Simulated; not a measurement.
input.yaml

```yaml
crystal:
  lattice:
    - [0.0, 2.5868975, 2.5868975]
    - [2.6968975, -0.11, 2.6968975]
    - [2.5868975, 2.5868975, 0.0]
  atoms:
    - { symbol: Ba, position: [-0.0062983666, 0.0188950997, -0.0062983666] }
    - { symbol: O, position: [0.5062983666, 0.4811049003, 0.5062983666] }
basis:
  ecutwfc: 420
kpoints:
  mp_grid: { grid: [8, 8, 8] }
hamiltonian:
  xc: pbesol
scf:
  occupations: { method: gaussian, width: 0.02 }
output:
  forces: true
  stress: true
  eigenvalues: true
  populations: true
```

Command:
```bash
dft run input.yaml --threads 1 --pin off --max-ram 1331MiB --backend cpu --events-out ev --progress --plain --runs-dir out
```

These are results of an electronic-structure code, DFT PBEsol, scalar-relativistic, plane waves, PAW, not measurements.

Part of what the program printed, abridged:

```
Pseudopotentials: kind: paw
Pseudopotential: Ba, paw, valence charge 10, recommended cutoff 420 eV (normal)
Pseudopotential: O, paw, valence charge 6, recommended cutoff 420 eV (normal)
Functional definition: PBEsol
Crystal: 2 atoms, lattice volume = 36.832 Å³
Basis set: ecut = 420 eV, 725 PW (Γ), exchange–correlation on 50×54×50 points (8 copies of the dense FFT grid, shifted against one another)
Bands: 12, of which v1, the nominal top of the filled ones, is band 8 counted from 1 (7 counted from 0)
Symmetry: 6 space group operations
Space group: R3m (ITA 160), of the structure as read, at distance tolerance 3.3e-5 Å
k-points: 65 of 512 (time reversal used)
Initial density: superposition of atomic densities (neutral atoms: chi_scale 0, normalization atom), corrected by the library's trained network
Initial wavefunctions: pseudopotential atomic-orbital guess
Functional: x = pbesol(κ = 0.804, μ = 0.12345679), c = pbesol(β = 0.046)
SCF iter   1: F=—  HF=-6425.927651 eV  |F-HF|=—  |Δ(HF+E_count)|=         —  Δρ=1.35e-2  dr2=6.44e-2  ethr=1.77e-3  ⟨swp⟩=8.9  Hψ=6846  notcnv=0
SCF iter   2: F=—  HF=-6425.913366 eV  |F-HF|=—  |Δ(HF+E_count)|=   1.43e-2  Δρ=2.12e-3  dr2=1.99e-3  ethr=4.02e-4  ⟨swp⟩=2.2  Hψ=1729  notcnv=0
SCF iter   3: F=—  HF=-6425.913166 eV  |F-HF|=—  |Δ(HF+E_count)|=   2.00e-4  Δρ=5.90e-4  dr2=5.35e-5  ethr=1.25e-5  ⟨swp⟩=2.0  Hψ=1024  notcnv=0
SCF iter   4: F=—  HF=-6425.913182 eV  |F-HF|=—  |Δ(HF+E_count)|=   1.63e-5  Δρ=1.21e-4  dr2=5.30e-6  ethr=3.34e-7  ⟨swp⟩=2.2  Hψ=1287  notcnv=0
SCF iter   5: F=-6425.913181 eV  HF=-6425.913182 eV  |F-HF|=4.24e-8  |Δ(HF+E_count)|=   9.57e-7  Δρ=1.52e-5  dr2=6.69e-8  ethr=3.31e-8  ⟨swp⟩=2.0  Hψ=967  notcnv=0
SCF iter   6: F=-6425.913182 eV  HF=-6425.913182 eV  |F-HF|=3.85e-9  |Δ(HF+E_count)|=  6.52e-10  Δρ=3.81e-6  dr2=4.98e-9  ethr=4.18e-10  ⟨swp⟩=3.3  Hψ=3288  notcnv=0
SCF 1 converged in 6 iterations: F = -6425.913182 eV  dr2 = 4.98e-9
SCF converged after 6 iterations
Free energy (F): -6425.913182 eV
Harris-Foulkes:  -6425.913182 eV  (|F-HF|=3.85e-9)
Internal energy: -6425.913182 eV  (E = F + TS)
E sigma→0 (E₀):  -6425.913182 eV
Fermi energy:    11.288152 eV
--- Per-component energies (eV) ---
  E_band       = 13.095672
  E_kinetic    = 349.266645
  E_local      = -500.785069  (includes V_loc(G=0)·N_el)
  E_nonlocal   = 107.341991
  E_hartree    = 181.737333
  E_xc         = -243.134462
  E_vxc        = -233.609345  (∫ρ·V_xc dr)
  E_paw        = -5292.856421  (= ΣΔE_a)
  E_vpaw       = -72.594138  (= ΣTr[D̂ρ^β])
  E_aug_tail   = 0.002380  (compensation charges beyond the density's cutoff)
  E_ewald      = -1027.672299
  E_core_change = 0.186721  (= ΣΔE_core)
  E_smearing   =  0.000000  (= −TS)
--- Forces (eV/Å), atoms counted from 1 ---
  atom   1  Ba    -0.08936933     0.08936933    -0.08936933
  atom   2  O      0.08937119    -0.08937119     0.08937119
--- Stress (GPa, compression-positive) ---
       11.676391       1.336806      -1.336806
        1.336806      11.676391       1.336806
       -1.336806       1.336806      11.676391
  P = ⅓ Tr σ = 11.6764 GPa (116.764 kbar)
--- Band table (eV; the first three rows and the last of 65) ---
  k-point 0: bands = ["-15.3690", "-4.8500", "0.3885", "0.5781", "0.5781", "9.5541", "9.6142", "9.6142", "14.4148", "14.8306", "15.3596", "15.3596"]
  k-point 1: bands = ["-15.2992", "-5.0192", "0.3559", "0.5200", "0.5376", "9.1736", "9.4053", "9.4100", "14.7784", "14.9742", "15.4690", "15.6840"]
  k-point 2: bands = ["-15.1227", "-5.4356", "0.2271", "0.4427", "0.4496", "8.5289", "8.8654", "8.9571", "14.6643", "15.8369", "16.5887", "17.0439"]
  k-point 64: bands = ["-14.7414", "-5.5663", "-1.4174", "-0.2830", "-0.1313", "9.0590", "9.3580", "10.3445", "13.7184", "16.9443", "18.2501", "18.9035"]
--- Löwdin populations: 2 sites ---
  site symbol q [e]
     0     Ba      8.2818
     1      O      7.3394
  spilling = 0.023677 (of n_electrons = 16.000000)
```

Self-consistency was reached.

Time and hardware: the PBEsol single point behind this (2 atoms in its input) needed 7.8 s of wall time on one thread (processor not recorded). The program was a development build.
